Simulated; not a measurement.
Mg2TeS: pressure against volume

Mg2TeS, R3m, a = 4.300 Å, c = 21.267 Å. The structure is a Materials Project entry; whether it is the stable form wasn't checked. The program: PBE, PAW, 420 eV, Γ-centred 9×9×9 mesh on 4 atoms, Gaussian smearing 0.02 eV; no spin polarisation. Shape and atoms are relaxed at each volume; pressure is positive in compression.

```tsv
V (Å³/atom)	P (GPa)
24.978	?
25.829	4.69
26.681	2.88
27.532	1.32
28.384	-0.02
29.235	-1.17
30.087	-2.16
31.222	-3.26
```

Question: Take V0 = 28.384 Å³/atom, count pressures from its P0 = -0.02 GPa, fit the third-order Birch–Murnaghan form to the other rows, and predict the missing pressure.

Answer: With the Eulerian strain f = ½[(V0/V)^(2/3) − 1] and y = (P − P0)/[3f(1 + 2f)^(5/2)], the form is the line y = B0 + 1.5 B0 (B0′ − 4) f. Rows (f, y): 0.03245, 41.3; 0.02106, 41.4; 0.01026, 41.4; -0.00975, 41.3; -0.01905, 41.3; -0.03078, 41.1. Means f = 0.0006983, y = 41.300; Σ(Δf)² = 0.003004, ΣΔfΔy = 0.009288; the slope is their ratio. y = 41.30 + 3.092 f GPa, so B0 = 41.3 GPa and B0′ = 4 + 2 × (3.092)/(3 × 41.30) = 4.05. At V = 24.978, f = 0.04448, y = 41.44 and P = 6.82 GPa. The run gave 6.81 GPa, so the fit is 0.01 GPa too high, a small miss on the scale of the series.

Wall times with 4 atoms in the input, where recorded: PBE fixed-volume relaxation (7 runs), 55 to 79 s each; PBE cell relaxation, 73 s. They ran on one thread of Intel Xeon Platinum 8375C (Ice Lake). Each time covers all that its run computed. The hosts were shared, so the times are rough. The program was a development build.
